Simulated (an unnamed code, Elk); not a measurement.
**Do two all-electron codes agree on Bi?**

```xyz
1
Lattice="-1.9814 1.9814 1.9814 1.9814 -1.9814 1.9814 1.9814 1.9814 -1.9814" Properties=species:S:1:pos:R:3 pbc="T T T"
Bi    0.0000    0.0000    0.0000
```

The cell is the one relaxed in the Materials Project (mp-568610), not relaxed further here; entries there can be hypothetical.

No spin–orbit coupling, which matters for the heavy atoms here.

All numbers are computed: DFT, PBE, all-electron LAPW, scalar-relativistic (unnamed code); DFT, PBE, all-electron APW+lo, Dirac cores, scalar-relativistic bands (Elk 11.2.3 with local patches).

For LAPW: a Γ-centred 13×13×13 k mesh, Fermi–Dirac smearing of 0.05 eV, basis error target 0.5 meV/atom, no spin polarisation. Elk uses a Γ-centred 12×12×12 k mesh, Fermi–Dirac smearing of 0.0272 eV, R·Kmax = 8 on the mean sphere radius, lmax = 10.

Levels are in eV from the Fermi level of each run, named by the unnamed code's filling and matched by band index.

(1) Give the gap or its absence and band levels at some symmetry points as each program finds them.

(2) How closely do the listed levels (all under 8 eV) agree, and where least?

Answers

(1) Gap: none: with an odd electron count and no spin polarisation the bands can't all be full, a metal in this set-up (spin order or a larger cell could open a gap).
```csv
quantity,unnamed code,Elk,difference
"third level below zero at Γ (0.000, 0.000, 0.000)",-22.886,-22.933,-0.047
"highest filled level at Γ (0.000, 0.000, 0.000)",-13.483,-13.611,-0.128
"lowest empty level at Γ (0.000, 0.000, 0.000)",5.150,5.055,-0.095
"third level below zero at P (0.250, 0.250, 0.250)",-2.308,-2.421,-0.113
"third level below zero at H (0.500, -0.500, 0.500)",-1.778,-1.892,-0.114
"lowest empty level at H (0.500, -0.500, 0.500)",3.553,3.445,-0.108
```

(2) On average within 101 meV; the largest difference is 128 meV, for the highest filled level at Γ (0.000, 0.000, 0.000). Mesh, smearing or basis can differ between the runs, so the differences give a measure of numerical error and don't rank the programs.

Wall-clock: unnamed code, 9.7 s on one thread (processor not recorded). Time covers all that its run computed. Some hosts were shared, so the times are rough. The unnamed code was a development build.
